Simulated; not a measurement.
The system is Pd.

```xyz
1
Lattice="0.0000 1.9465 1.9465 1.9465 0.0000 1.9465 1.9465 1.9465 0.0000" Properties=species:S:1:pos:R:3 pbc="T T T"
Pd    0.0000    0.0000    0.0000
```

Program: an electronic-structure code. Alike in all runs: no spin polarisation; cell as given; k mesh 12 × 12 × 12.

**Question.** Order these runs on this cell by their pressure, lowest first.
A. level exchange-only PBE; potentials or basis built-in PAW; cutoff (eV) 420; smearing fermi-dirac 0.05 eV; points for each segment of the path 14
B. level PBEsol; potentials or basis built-in PAW; cutoff (eV) 420; smearing fermi-dirac 0.05 eV; points for each segment of the path 14
C. level PBE; potentials or basis built-in PAW; cutoff (eV) 420; smearing gaussian 0.017 eV
D. level BLYP; potentials or basis built-in PAW; cutoff (eV) 420; smearing fermi-dirac 0.05 eV; points for each segment of the path 14
E. level LDA; potentials or basis SPMS NC; cutoff (eV) 653; smearing gaussian 0.05 eV; driver chain

**Answer.** E (-8.3 GPa), B (-2.9 GPa), C (6.9 GPa), D (18.1 GPa), A (33.1 GPa).

Caveats: the PAW data sets come from PBE, with cores solved anew for the run's functional, which leaves a small shift of forces and pressure (some runs); the potentials were made for another functional, which shifts forces and pressure (some runs); so large a pressure means that the cell lies far from this level's equilibrium, or that cutoff or potentials fall short (some runs); the pressure on the cell as given is tens of GPa (some runs).

Not every run made on this cell is shown here.

Time and hardware: 5 timed runs behind this needed 0.75 to 6.6 s of wall time each (median 1.9 s), on 2 threads of various Arm Neoverse and Intel Xeon processors. Of these: PBE single point, 0.75 s; PBEsol band structure, 1.1 s; BLYP band structure, 6.6 s. This isn't a like-for-like benchmark. The hosts were shared with other jobs. The program was a development build.
